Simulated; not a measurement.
WC (Qusongite):

```
W C
1.0
     2.90650    0.00000    0.00000
    -1.45325    2.51710    0.00000
     0.00000    0.00000    2.83660
W C
1 1
Cartesian
  0.0000 0.0000 0.0000
  1.4533 0.8390 1.4183
```

Base run:

```yaml
Program: an electronic-structure code
Functional: PBEsol
Potentials_or_basis: all-electron LAPW, scalar-relativistic
Cutoff: 335 eV (chosen from the basis error)
Basis_error_allowed: 0.001 eV/atom
k_mesh: 10 × 10 × 9
Occupations: fermi-dirac, width 0.05 eV
Spin: no spin polarisation
```

Its results: pressure -3.4 GPa.

**Question.** The run is repeated on the same cell with these changes: functional from PBEsol to r2SCAN. What comes out?

**Answer.** Pressure 1.5 GPa.

Of two timed runs behind this (inputs of 2 atoms), the shorter took 26 s of wall time and the longer 37 s, on one thread of Arm Neoverse V1 or Arm Neoverse V2. The hosts were shared, and the program was a development build.
